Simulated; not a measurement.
17O NMR of the central transition in K2TiTe3O12

Cell: a Materials Project structure (computed, not necessarily an observed phase).

Space group C2 (No. 5); a = 12.4746, b = 7.2566, c = 7.2174 Å, β = 124.91°.

```csv
site,Wyckoff,site symmetry,x,y,z
K,4c,1,0.1405,0.9667,0.3877
Ti,2a,2,0.5000,0.9973,0.0000
Te4,4c,1,0.2502,0.2489,0.9993
Te6,2b,2,0.5000,0.9984,0.5000
O7,4c,1,0.8266,0.9993,0.0733
O8,4c,1,0.4333,0.0015,0.6794
O9,4c,1,0.6280,0.8074,0.0679
O10,4c,1,0.6264,0.1987,0.6740
O11,4c,1,0.6268,0.1930,0.0667
O12,4c,1,0.6277,0.8006,0.6732
```

One atom of each set is listed; the run and its k-mesh use a cell of 18 atoms with edges of 7.22, 7.22, 7.22 Å.

The numbers come from a DFT calculation (PBE, plane waves and PAW, scalar-relativistic, 420 eV cutoff, Γ-centred 4×4×4 k-points, Fermi–Dirac smearing 0.02 eV).

17O has I = 5/2 and Q = -25.58 mb (Pyykkö 2018); at 9.4 T its Larmor frequency is ν₀ = 54.3 MHz. Only the quadrupole interaction is simulated: positions count from each site's isotropic chemical shift, and shift anisotropy, dipolar and J coupling are left out.

Q: What does the 17O spectrum (static powder) show for each site?

A: 

```csv
site,first shell,C_Q (MHz),η,P_Q (MHz),δ_QIS (ppm),breadth (kHz)
O7,"2 Te at 1.97–1.98 Å, angle 133°; also 1 K at 3.22 Å",-8.45,0.72,9.15,-171,68.0
O8,"1 Te at 1.90 Å, 1 Ti at 1.96 Å, angle 139°; also 1 K at 3.01 Å",-8.15,0.17,8.19,-137,44.1
O9,"1 Te at 1.90 Å, 1 Ti at 1.95 Å, angle 139°; also 1 K at 3.32 Å",-8.13,0.16,8.17,-136,43.6
O10,"2 Te at 1.98 Å, angle 133°; also 1 K at 2.92 Å",-8.35,0.72,9.04,-167,66.4
O11,"1 Te at 1.89 Å, 1 Ti at 1.97 Å, angle 138°; also 1 K at 2.98 Å",-8.25,0.17,8.28,-140,44.9
O12,"2 Te at 1.97 Å, angle 133°; also 1 K at 3.24 Å",-8.40,0.73,9.11,-169,67.4
```

δ_QIS = −(ν_Q²/30ν₀²)[I(I+1) − 3/4](1 + η²/3) × 10⁶ ppm with ν_Q = 3|C_Q|/[2I(2I−1)]; it falls as 1/B₀² in ppm, and the breadth as 1/B₀ in kHz.

At O7, O10 and O12 V_zz runs parallel to the line that joins its two neighbours (within 1°) in each case.

Without spin–orbit coupling the gradients at and beside Te can be off by some per cent, at some sites by more.

The run behind this (18 atoms in its input) needed 1.8 min (wall time) on one thread of Arm Neoverse V1. The command was `dft run input.yaml --threads 1 --pin off --max-ram 2560MiB --backend cpu --events-out ev --progress --plain --runs-dir out`. The host was shared, so the time is rough. The program was a development build.
